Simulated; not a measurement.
LiBe: distorted cells

The calculation used an electronic-structure code, DFT PBE, scalar-relativistic, plane waves, PAW.

Cutoff 420 eV; k points 14×14×14 on the computed 2-atom cell (Γ-centred); Gaussian smearing, width 0.10 eV; no spin polarisation.

Reference cell:

```
Li Be
1.0
     2.81115    0.00000    0.00000
     0.00000    2.81115    0.00000
     0.00000    0.00000    2.81115
Li Be
1 1
Cartesian
  0.0000 0.0000 0.0000
  1.4056 1.4056 1.4056
```

Each variant moves atoms of this cell by the vectors given, if any (Å), and then applies a symmetric strain (tensor components, Cartesian axes). The reference cell isn't relaxed at this level. Energies are per atom at zero smearing, counted from the lowest variant. Pressure is positive in compression.

1. no strain; moves: Li1 (0.000, 0.225, 0.000)
2. strain (xx yy zz yz xz xy, %) -0.93 -0.93 -0.93 0.00 0.00 0.00
3. strain (xx yy zz yz xz xy, %) 4.92 4.92 4.92 0.00 0.00 0.00
4. strain (xx yy zz yz xz xy, %) 2.34 2.34 2.34 0.00 0.00 0.00
5. no strain; moves: Be2 (0.053, -0.027, 0.068)

```csv
result,ΔE (meV/atom),P (GPa),largest force (eV/Å)
A,7.1,0.49,0.40
B,28.0,-5.22,0.00
C,4.6,-2.74,0.00
D,53.2,1.46,0.96
E,0.0,1.77,0.00
```

Problem. Which variant gave which result?

Solution. A is 5, B is 3, C is 4, D is 1, E is 2.

Cost: 5 timed runs behind this (PBE single point; inputs of 2 atoms) took 2.5 to 51 s of wall time each (median 3.1 s), on one thread (processor not recorded). Launch command: `dft run input.yaml --threads 1 --pin off --max-ram 1331MiB --backend cpu --events-out ev --progress --plain --runs-dir out`. The program was a development build.
